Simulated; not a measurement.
Crystal: LaSi3Ru.

```
La Ru Si
1.0
    -2.13273    2.13273    4.98223
     2.13273   -2.13273    4.98223
     2.13273    2.13273   -4.98223
La Ru Si
1 1 3
Cartesian
  0.0000 0.0000 9.9574
  0.0000 0.0000 6.5332
  0.0000 2.1327 2.5974
  2.1327 0.0000 2.5974
  0.0000 0.0000 4.1624
```

The cell is a database's computed one.

```yaml
Program: an electronic-structure code
Task: relaxation of cell and atoms
Functional: PBEsol
Potentials_or_basis: built-in PAW
Cutoff: "420 eV (not typed: the program's choice for these potentials)"
k_mesh: 9 × 9 × 9
Occupations: fermi-dirac, width 0.05 eV
Spin: no spin polarisation
```

At the start: volume 18.13 Å³/atom.

Task: Where does the relaxation end?

Result: It ends after 6 steps and the volume is 17.71 Å³/atom (-2.3 %); space group I4mm (No. 107, to 0.05 Å).

The path:
```csv
step,energy change (eV),largest force (eV/Å),volume (Å³)
1,0.0000,0.1013,90.65
2,-0.0183,0.0538,87.88
3,-0.0202,0.0136,88.55
4,-0.0202,0.0146,88.54
5,-0.0202,0.0008,88.53
6,-0.0199,0.0007,88.53
```

Final structure:
```cif
data_structure
_symmetry_space_group_name_H-M 'P 1'
_symmetry_Int_Tables_number 1
_cell_length_a 5.7851
_cell_length_b 5.7851
_cell_length_c 5.7851
_cell_angle_alpha 137.136
_cell_angle_beta 137.136
_cell_angle_gamma 62.229
_cell_volume 88.53
loop_
_atom_site_label
_atom_site_type_symbol
_atom_site_fract_x
_atom_site_fract_y
_atom_site_fract_z
_atom_site_occupancy
La1 La 0.99945 0.99945 0.00000 1
Ru1 Ru 0.65504 0.65504 0.00000 1
Si1 Si 0.76093 0.26093 0.50000 1
Si2 Si 0.26093 0.76093 0.50000 1
Si3 Si 0.41765 0.41765 0.00000 1
```

Caveat: the plane-wave basis is chosen anew once the cell has moved, so the energies of steps on either side of that aren't comparable; the PAW data sets come from PBE, with cores solved anew for the run's functional, which leaves a small shift of forces and pressure.

Run time: a run of the PBEsol cell relaxation behind this (5 atoms in its input) needed 72 s of wall time on one thread of Intel Xeon at 2.3 GHz, with a peak memory of 0.51 GiB. The command was `dft run input.yaml --threads 1 --pin off --max-ram 3584MiB --backend cpu --events-out ev --progress --plain --runs-dir out`. The host was shared, so the time is rough. The program was a development build.
